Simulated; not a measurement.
A run of the program is set up as follows.

input.yaml

```yaml
crystal:
  lattice:
    - [4.520648, 0.0, 0.0]
    - [0.0, 4.520648, 0.0]
    - [0.0, 0.0, 4.317712]
  atoms:
    - { symbol: Cu, position: [-0.00883, 0.000234, 0.010582] }
    - { symbol: Cl, position: [0.008682, 0.500054, 2.3e-05] }
    - { symbol: Cl, position: [0.507408, 0.00761, 0.000816] }
hamiltonian:
  xc: pbe
  pseudopotentials: { kind: paw }
kpoints:
  mp_grid: { grid: [6, 6, 6] }
scf:
  occupations: { method: fermi_dirac, width: 0.05 }
output:
  forces: true
  stress: true
  eigenvalues: true
```

Potentials or basis: built-in PAW.

Run with:

```console
$ dft run input.yaml --threads 2 --pin off --max-ram 5120MiB --backend cpu --events-out ev --progress --plain --runs-dir out
```

Task: Predict the largest force.

Result: 0.583 eV/Å.

Task: Estimate the pressure.

Result: 0.5 GPa.

Task: Predict the band gap on the k mesh.

Result: None (metal or under the smearing width).

Stress tensor (GPa, compression positive):
```
 0.89 -0.03  0.04
-0.03  0.23  0.00
 0.04  0.00  0.29
```

Caveat: an odd number of electrons without spin polarisation forces a metal; a magnetic or distorted state may lie lower; the run has no spin polarisation; semilocal functionals often make such compounds metallic where correlation or magnetic order opens a gap, which also shifts bond lengths.

The PBE single point behind this (3 atoms in its input) took 8.4 s on 2 threads of Arm Neoverse V2, with a peak memory of 0.55 GiB. The host was shared with other jobs. The program was a development build.
